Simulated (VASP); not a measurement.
InAs:

```
In As
1.0
     4.31140    0.00000    0.00000
    -2.15570    3.73378    0.00000
     0.00000    0.00000    7.08879
In As
2 2
Direct
  0.33333 0.66667 0.00059
  0.66667 0.33333 0.50059
  0.33333 0.66667 0.37491
  0.66667 0.33333 0.87491
```

Measurements of this composition are mostly on another form, of space group No. 216.

Base run:

```yaml
Program: VASP 6.6.1
Functional: revTPSS
Potentials_or_basis: VASP PAW PBE potentials, release 64 (In_d, As)
Cutoff: 520 eV
k_mesh: 7 × 7 × 4
Occupations: fermi-dirac, width 0.05 eV
Spin: no spin polarisation
```

Its results: pressure 0.1 GPa; largest force 0.004 eV/Å.

**Question.** The run is repeated on the same cell with these changes: functional from revTPSS to TPSS. What comes out?

**Answer.** Pressure 1.3 GPa; largest force 0.003 eV/Å.

Caveats: the PAW data sets were made with another functional, which shifts forces and pressure a little.

Wall-clock times with 4 atoms in the input: TPSS band structure, 5.9 min; revTPSS band structure, 9.2 min. They ran on one MPI rank of Intel Xeon 6975P-C (Granite Rapids). Each time covers all that its run computed. The hosts were shared with other jobs, which can slow a run.
